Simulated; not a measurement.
³⁷Cl NMR of the central transition in SnClF

Cell: an entry of the Crystallography Open Database (COD), its atoms then relaxed with PBE in this cell.

```yaml
crystal:
  lattice:
    - [6.12600, 0.00000, 0.00000]
    - [0.00000, 4.36500, 0.00000]
    - [0.00000, 0.00000, 10.13600]
  atoms:
    - { symbol: Sn, position: [0.21804, 0.25000, 0.08665] }
    - { symbol: Sn, position: [0.28196, 0.75000, 0.58665] }
    - { symbol: Sn, position: [0.71804, 0.25000, 0.41335] }
    - { symbol: Sn, position: [0.78196, 0.75000, 0.91335] }
    - { symbol: Cl, position: [0.40442, 0.25000, 0.85884] }
    - { symbol: Cl, position: [0.09558, 0.75000, 0.35884] }
    - { symbol: Cl, position: [0.90442, 0.25000, 0.64116] }
    - { symbol: Cl, position: [0.59558, 0.75000, 0.14116] }
    - { symbol: F, position: [0.39235, 0.25000, 0.51933] }
    - { symbol: F, position: [0.10765, 0.75000, 0.01933] }
    - { symbol: F, position: [0.89235, 0.25000, 0.98067] }
    - { symbol: F, position: [0.60765, 0.75000, 0.48067] }
```

Atoms are numbered from 1 in the order listed; like atoms form one site, named after its first atom.

Computed with an electronic-structure code: DFT, PBE, plane waves and PAW, scalar-relativistic, 420 eV cutoff, Γ-centred 4×5×3 k-points, Fermi–Dirac smearing 0.02 eV.

³⁷Cl has I = 3/2 and Q = -63.93 mb (Pyykkö 2018); at 18.8 T its Larmor frequency is ν₀ = 65.4 MHz. Only the quadrupole interaction is simulated: positions count from each site's isotropic chemical shift, and shift anisotropy, dipolar and J coupling are left out.

Simulated pattern of one Cl site (static powder, Gaussian broadening 10 kHz):

(offset (kHz), height): (-299.7, 0), (-284.3, 2), (-269.0, 49), (-253.6, 73), (-238.3, 96), (-222.9, 100), (-207.6, 71), (-192.3, 60), (-176.9, 53), (-161.6, 49), (-146.2, 46), (-130.9, 44), (-115.5, 42), (-100.2, 41), (-84.9, 40), (-69.5, 39), (-54.2, 39), (-38.8, 39), (-23.5, 39), (-8.1, 39), (7.2, 31), (22.6, 31), (37.9, 33), (53.2, 35), (68.6, 38), (83.9, 42), (99.3, 48), (114.6, 62), (130.0, 99), (145.3, 62), (160.6, 3), (176.0, 0)

**Question.** Which |C_Q| and η does the pattern imply?

**Answer.** The pattern spans 423 kHz before broadening and its centre of gravity is at -75.6 kHz, which fixes P_Q; the places of the horns and steps fix η. That gives P_Q = 14.1 MHz, |C_Q| = 14.0 MHz and η = 0.09. The sign of C_Q can't be read from the pattern.

At Cl V_zz points along its bond to Sn (within 2°).

Without spin–orbit coupling (the program notes it for Sn) the gradients can shift by some per cent, and by up to a factor of two, as the program warns.

The run behind this (12 atoms in its input) needed 59 s of wall time on one thread of Intel Xeon Platinum 8375C (Ice Lake). Command: `dft run input.yaml --threads 1 --pin off --max-ram 2560MiB --backend cpu --events-out ev --progress --plain --runs-dir out`. The host was shared with other jobs. The program was a development build.
